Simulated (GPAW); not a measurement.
Set up this calculation in GPAW 26.7.0, as an ASE script.

```yaml
Task: relaxation of cell and atoms
Functional: PBEsol
Potentials_or_basis: PAW data sets generated in the run's folder for this functional
Cutoff: 600 eV
Basis: pw
k_mesh: 7 × 7 × 7
Occupations: fermi-dirac, width 0.05 eV
Spin: no spin polarisation
Maxiter: 150
Optimizer: BFGS
Fmax: 0.02 eV/Å
Max_steps: 60
Convergence: density=1e-05 forces=0.0001
```

Al3Cu:

```
CELL_PARAMETERS angstrom
3.92415 0.00000 0.00000
0.00000 3.92415 0.00000
0.00000 0.00000 3.92415
ATOMIC_POSITIONS crystal
Cu 0.00000 0.00000 0.00000
Al 0.50000 0.50000 0.00000
Al 0.50000 0.00000 0.50000
Al 0.00000 0.50000 0.50000
```

The cell comes from a database or a generator and needn't be the stable form of this composition.

One way to write it, as run:

run.py

```python
from ase import Atoms
from ase.filters import FrechetCellFilter
from ase.io import write
from ase.optimize import BFGS
from gpaw import GPAW, PW, setup_paths

setup_paths.insert(0, '.')

atoms = Atoms(['Cu', 'Al', 'Al', 'Al'],
              cell=[[3.924151, 0.0, 0.0],
                    [0.0, 3.924151, 0.0],
                    [0.0, 0.0, 3.924151]],
              scaled_positions=[[0.0, 0.0, 0.0],
                                [0.5, 0.5, 0.0],
                                [0.5, 0.0, 0.5],
                                [0.0, 0.5, 0.5]],
              pbc=True)

calc = GPAW(mode=PW(600),
            xc='PBEsol',
            kpts={'size': (7, 7, 7), 'gamma': True},
            occupations={'name': 'fermi-dirac', 'width': 0.05},
            nbands=22,
            convergence={'density': 1e-05, 'forces': 0.0001},
            maxiter=150,
            txt='gpaw.txt')
atoms.calc = calc
opt = BFGS(FrechetCellFilter(atoms), trajectory='relax.traj', logfile='-')
done = opt.run(fmax=0.02, steps=60)
calc.write('gs.gpw')
write('result.traj', atoms)
print('Converged:', done)
print('Cell:', atoms.cell.cellpar().round(4))
print('Volume:', round(atoms.get_volume(), 4))
print(atoms.get_scaled_positions().round(5))
```

Potentials or basis: PAW data sets generated in the run's folder for this functional, pw.

Run with:

```sh
$ gpaw-setup -f PBEsol Al Cu
$ OMP_NUM_THREADS=1 python run.py
```

Results of the run:

```
Relaxed volume                         : 14.78 Å³/atom
Relaxed cell                           : a = 3.896 Å, b = 3.896 Å, c = 3.896 Å, α = 90.00°, β = 90.00°, γ = 90.00°
Space group after relaxing (to 0.05 Å) : Pm-3m (No. 221)
Energy gained by relaxing              : 2.1 meV/atom
Ionic steps                            : 3
Pressure after relaxing                : 0.1 GPa
Band gap on the k mesh                 : none (metal or under the smearing width)
```

Caveat: with this Cu data set, volumes or pressures lay over 1.5 % or 2 GPa off other programs in two to four cells of ten; the real-space grid changes only in steps as the cell moves.

Wall time 65 s on 1 thread of Intel(R) Xeon(R) Platinum 8259CL CPU @ 2.50GHz (Skylake/Cascade Lake) (shared host), peak memory 0.2 GiB.
